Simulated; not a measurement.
# Ti3Hg, relaxation

The command:

```bash
dft run input.yaml --threads 2 --pin off --max-ram 2560MiB --backend cpu --events-out ev --progress --plain --runs-dir out
```

The input file (plane waves):

```yaml
crystal:
  lattice:
    - [5.15765, 0.0, 0.0]
    - [0.0, 5.15765, 0.0]
    - [0.0, 0.0, 5.15765]
  atoms:
    - { symbol: Ti, position: [0.25, 0.0, 0.5] }
    - { symbol: Ti, position: [0.5, 0.75, 0.0] }
    - { symbol: Ti, position: [0.75, 0.0, 0.5] }
    - { symbol: Ti, position: [0.5, 0.25, 0.0] }
    - { symbol: Ti, position: [0.0, 0.5, 0.75] }
    - { symbol: Ti, position: [0.0, 0.5, 0.25] }
    - { symbol: Hg, position: [0.0, 0.0, 0.0] }
    - { symbol: Hg, position: [0.5, 0.5, 0.5] }
  symmetry: { tolerance: 0.0003 }
kpoints:
  mp_grid: { grid: [7, 7, 7], shift: [0, 0, 0] }
magnetization:
  spin_polarized: false
scf:
  occupations: { method: fermi_dirac }
  lower_state_search: "off"
hamiltonian:
  pseudopotentials: { kind: paw }
  xc: pbe
basis:
  ecutwfc: 420
  fft_grid_basis: typed
relax:
  max_steps: 80
  cell: { p_target: 0.0 }
  f_tol: 0.03
output:
  forces: true
  stress: true
  eigenvalues: true
  bader: true
  populations: true
  elf: true
  write_potential: true
  volumetric_format: npy
  dos:
    e_range: [-12, 8]
    de: 0.05
    projected: { site_lists: { Hg: [Hg], Ti: [Ti] } }
checkpoint:
  read: saved_state
```

Origin of the cell: a database entry, scaled a little.

The smearing width isn't typed, so it takes its default of 0.1 eV.

The saved state is a converged single point of the same cell.

Steps («new basis» is an SCF on plane waves selected anew at the same cell):

```csv
step,ΔF (meV/atom),max force component (eV/Å),P (GPa),volume (Å³),SCF iterations,step was
1,0.0,0.000,2.81,137.20,6,accepted
2,1.5,0.000,-3.01,144.23,6,rejected
3,-3.3,0.000,-0.12,140.50,8,accepted
4,-3.3,0.000,0.00,140.36,6,accepted
5,-3.4,0.000,-0.01,140.36,6,new basis
```

The starting structure.

Space group Pm-3n (No. 223); the run's cell has a = 5.158 Å, b = 5.158 Å, c = 5.158 Å, α = 90.00°, β = 90.00°, γ = 90.00°. Shortest distances: Ti–Ti 2.58 Å, Hg–Ti 2.88 Å.

The relaxed structure.

Space group Pm-3n (No. 223); the run's cell has a = 5.197 Å, b = 5.197 Å, c = 5.197 Å, α = 90.00°, β = 90.00°, γ = 90.00°. Shortest distances: Ti–Ti 2.60 Å, Hg–Ti 2.91 Å.

```xyz
8
Lattice="5.1969 0.0000 0.0000 0.0000 5.1969 0.0000 0.0000 0.0000 5.1969" Properties=species:S:1:pos:R:3 pbc="T T T"
Ti    1.2992    0.0000    2.5985
Ti    2.5985    3.8977    0.0000
Ti    3.8977    0.0000    2.5985
Ti    2.5985    1.2992    0.0000
Ti    0.0000    2.5985    3.8977
Ti    0.0000    2.5985    1.2992
Hg    0.0000    0.0000    0.0000
Hg    2.5985    2.5985    2.5985
```

```
Free energy lowered by  : 3.4 meV/atom
Volume change           : 2.30 %
Final pressure          : -0.01 GPa
Relaxation steps listed : 5
Gap on the mesh         : none (metal)
```

Caveats: no moments, though an odd count or open d shells may carry them; no spin-orbit coupling, though heavy elements are present; the relaxation held the start's symmetry, so the end may be a saddle point.

It ran for 73 s of wall time on 2 CPU thread(s) of a shared host, from a saved density.
